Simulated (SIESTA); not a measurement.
Slab: GeI2, a slab with vacuum.

```xyz
6
Lattice="4.1300 0.0000 0.0000 -2.0650 3.5767 0.0000 0.0000 0.0000 25.1850" Properties=species:S:1:pos:R:3 pbc="T T T"
I     2.0650    1.1922    7.5000
Ge    0.0000    0.0000    9.1975
I     0.0000    2.3845   10.8950
I     2.0650    1.1922   14.2900
Ge    0.0000    0.0000   15.9875
I     0.0000    2.3845   17.6850
```

Base run:

```yaml
Program: SIESTA 5.4.2
Functional: PBE
Potentials_or_basis: PseudoDojo 0.4 standard (PBE files)
Basis: DZP (energy shift 0.003 Ry; two zetas on semicore shells)
Grid_cutoff: 800 Ry
Energy_shift: 0.003 Ry
k_mesh: 8 × 8 × 1
Occupations: fermi-dirac, width 0.05 eV
Spin: no spin polarisation
```

Its results: band gap on the k mesh 2.09 eV, indirect (least direct gap 2.33 eV); largest force 0.825 eV/Å.

**Question.** The run is repeated on the same cell with these changes: functional from PBE to BLYP. What comes out?

**Answer.** Band gap on the k mesh 2.16 eV, indirect (least direct gap 2.40 eV); largest force 1.197 eV/Å.

Caveats: spin-orbit coupling is left out, which moves the levels of the heavy elements; the cell's inner coordinates are idealised or old, which leaves forces on the atoms; the basis of atomic orbitals isn't converged, which shifts pressures, moduli and gaps; the potentials were made for another functional, which shifts forces and pressure (some runs).

Wall time of the runs with 6 atoms in the input: BLYP band structure, 46 s; PBE band structure, 47 s. They ran on one thread of AMD EPYC 9R45 (Zen 5). Launch command of the longer: `siesta GeI2.fdf > GeI2.out 2>&1`. Each time covers all that its run computed. The hosts were shared with other jobs, which can slow a run.
